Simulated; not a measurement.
Input for the program (plane-wave DFT, PAW):

```yaml
crystal:
  lattice:
    - [2.7956771438, 0.0, 0.0]
    - [0.0, 3.9536845328, 0.0]
    - [0.0, 0.0, 8.3870314315]
  atoms:
    - { symbol: Ir, position: [0.0, 0.0, 0.0] }
    - { symbol: Pt, position: [0.5, 0.5, 0.1666666667] }
    - { symbol: Pt, position: [1.0, 0.0, 0.3333333333] }
    - { symbol: Pt, position: [0.5, 0.5, 0.5] }
    - { symbol: Pt, position: [1.0, 0.0, 0.6666666667] }
    - { symbol: Pt, position: [0.5, 0.5, 0.8333333333] }
basis:
  ecutwfc: 420
kpoints:
  mp_grid: { grid: [12, 10, 4] }
hamiltonian:
  xc: pbe
scf:
  occupations: { method: gaussian, width: 0.1 }
output:
  forces: true
  stress: true
  eigenvalues: true
  populations: true
relax:
  adjacent_minimum: "off"
  f_tol: 0.01
  max_steps: 45
  cell: { stress_tol: 0.05 }
```

Run as
```bash
dft run input.yaml --threads 2 --pin off --max-ram 5120MiB --backend cpu --events-out ev --progress --plain --runs-dir out
```

Theory: DFT PBE, scalar-relativistic, plane waves, PAW.

Abridged output (final results; tables in files aren't shown):

```
SCF 6 converged in 7 iterations: F = -74550.180045 eV  dr2 = 3.29e-15
SCF converged after 7 iterations
Free energy (F): -74550.180045 eV
Harris-Foulkes:  -74550.180045 eV  (|F-HF|=2.91e-11)
Internal energy: -74550.128108 eV  (E = F + TS)
E sigma→0 (E₀):  -74550.154076 eV
Entropy (-TS):   -0.051937 eV (-8.656 meV/atom)
Fermi energy:    22.786680 eV
--- Per-component energies (eV) ---
  E_band       = -819.699016
  E_kinetic    = 3807.739000
  E_local      = -8635.209605  (includes V_loc(G=0)·N_el)
  E_nonlocal   = 1071.057389
  E_hartree    = 3211.478730
  E_xc         = -1575.915022
  E_vxc        = -1813.025219  (∫ρ·V_xc dr)
  E_paw        = -56492.721473  (= ΣΔE_a)
  E_vpaw       = -1673.219126  (= ΣTr[D̂ρ^β])
  E_aug_tail   = 0.001084  (compensation charges beyond the density's cutoff)
  E_ewald      = -15936.558212
  E_smearing   = -0.051937  (= −TS)
--- Forces (eV/Å), atoms counted from 1 ---
  atom   1  Ir     0.00000000     0.00000000     0.00000000
  atom   2  Pt     0.00000000     0.00000000     0.00098772
  atom   3  Pt     0.00000000     0.00000000     0.00115481
  atom   4  Pt     0.00000000     0.00000000     0.00000000
  atom   5  Pt     0.00000000     0.00000000    -0.00115481
  atom   6  Pt     0.00000000     0.00000000    -0.00098772
--- Stress (GPa, compression-positive) ---
       -0.008919       0.000000       0.000000
        0.000000      -0.014918       0.000000
        0.000000       0.000000      -0.016026
  P = ⅓ Tr σ = -0.0133 GPa (-0.133 kbar)
--- Band table (eV; the first three rows and the last of 126) ---
  k-point 0: bands = ["-75.8859", "-75.8787", "-75.6268", "-75.6214", "-75.5065", "-69.6148", "-30.1943", "-30.1682", "-30.1420", "-30.0575", "-29.9748", "-29.9605", "-29.9197", "-29.9006", "-29.8565", "-29.7992", "-29.7500", "-29.7135", "-29.6795", "-29.6272", "-29.6218", "-26.4962", "-26.4647", "-26.3155", "12.7235", "15.2499", "15.2640", "15.8696", "16.3248", "17.0307", "17.1361", "17.9707", "18.0749", "18.1197", "18.3934", "19.0266", "19.0931", "19.1292", "19.1394", "19.3118", "19.3937", "19.5711", "19.9882", "20.1845", "20.1880", "20.5075", "20.8608", "20.9699", "21.2669", "21.4152", "22.0297", "22.2314", "22.4182", "22.5651", "22.9261", "23.3489", "23.4259", "24.5608", "26.9574", "27.1 ...
  k-point 1: bands = ["-75.8859", "-75.8788", "-75.6268", "-75.6214", "-75.5065", "-69.6148", "-30.1978", "-30.1657", "-30.1450", "-30.0545", "-29.9744", "-29.9609", "-29.9179", "-29.8993", "-29.8554", "-29.8002", "-29.7498", "-29.7136", "-29.6818", "-29.6271", "-29.6218", "-26.4962", "-26.4647", "-26.3155", "12.9034", "14.2694", "15.9935", "16.2706", "16.4430", "16.6946", "17.3410", "17.4585", "18.1062", "18.3563", "18.5227", "18.6254", "19.0452", "19.0621", "19.1554", "19.2388", "19.5999", "19.6709", "20.0533", "20.1442", "20.5602", "20.5780", "20.6466", "21.1054", "21.2702", "21.6398", "21.6469", "21.6789", "22.3465", "22.6925", "22.7400", "23.3674", "23.4676", "25.7400", "25.8554", "28.4 ...
  k-point 2: bands = ["-75.8859", "-75.8788", "-75.6268", "-75.6214", "-75.5065", "-69.6148", "-30.2011", "-30.1622", "-30.1490", "-30.0518", "-29.9740", "-29.9614", "-29.9160", "-29.8980", "-29.8544", "-29.8011", "-29.7496", "-29.7138", "-29.6841", "-29.6270", "-29.6218", "-26.4962", "-26.4648", "-26.3155", "13.3217", "13.5678", "16.2121", "16.4106", "16.7499", "16.9081", "17.0542", "17.1308", "18.1447", "18.3598", "18.5848", "18.7483", "18.7552", "18.8677", "19.2898", "19.4231", "19.4326", "19.4658", "20.1284", "20.4107", "20.8383", "20.9759", "20.9858", "21.0032", "21.1998", "21.2789", "21.3199", "21.3506", "22.0397", "22.4061", "22.8987", "23.2768", "24.4737", "24.8562", "27.3857", "27.6 ...
  k-point 125: bands = ["-75.8757", "-75.8687", "-75.6159", "-75.6120", "-75.4981", "-69.6005", "-30.2156", "-30.1996", "-30.1757", "-30.1470", "-30.1396", "-30.0190", "-29.9552", "-29.9533", "-29.9085", "-29.9062", "-29.8101", "-29.7947", "-29.7192", "-29.6911", "-29.6576", "-26.6099", "-26.4735", "-26.4373", "16.1127", "16.1417", "16.3310", "16.3628", "17.1768", "17.3434", "18.2108", "18.2761", "18.3970", "18.4471", "18.4925", "18.5260", "18.6082", "18.7124", "19.2863", "19.6464", "19.6727", "19.7293", "20.1866", "20.2135", "20.2635", "20.4736", "20.7374", "21.0259", "22.6439", "22.6664", "22.6694", "22.9883", "23.1368", "23.7152", "25.4104", "25.4731", "25.7029", "25.7343", "28.1817", "28 ...
--- Relaxed structure (5 steps of the walk, 4 accepted, 1 SCFs on fresh bases) ---
  F+E_penalty+E_count = -74550.18004467 eV   max|allowed force component| = 1.155e-3 eV/Å   (the final SCF, on the basis selected at the relaxed cell)
  cell:  # Å, volume = 92.6646 Å³
    - [2.79689730, 0.0, 0.0]
    - [0.0, 3.94848430, 0.0]
    - [0.0, 0.0, 8.39086546]
  atoms:
    - { symbol: Ir, position: [0.0, 0.0, 0.0] }
    - { symbol: Pt, position: [0.49999999, 0.5, 0.16252717] }
    - { symbol: Pt, position: [0.99999999, 0.0, 0.33072955] }
    - { symbol: Pt, position: [0.49999999, 0.5, 0.49999999] }
    - { symbol: Pt, position: [0.99999999, 0.0, 0.66927044] }
    - { symbol: Pt, position: [0.49999999, 0.5, 0.83747282] }
--- Löwdin populations: 6 sites ---
  site symbol q [e]
     0     Ir     16.7794
     1     Pt     17.8288
     2     Pt     17.8692
     3     Pt     17.8789
     4     Pt     17.8692
     5     Pt     17.8288
  spilling = 0.008838 (of n_electrons = 107.000000)
```

The relaxation met its thresholds.

Time: 2 min on 2 threads of Arm Neoverse V1 (shared host), peak memory 0.77 GiB.

Spin–orbit coupling is left out, which can shift energies with elements as heavy as these.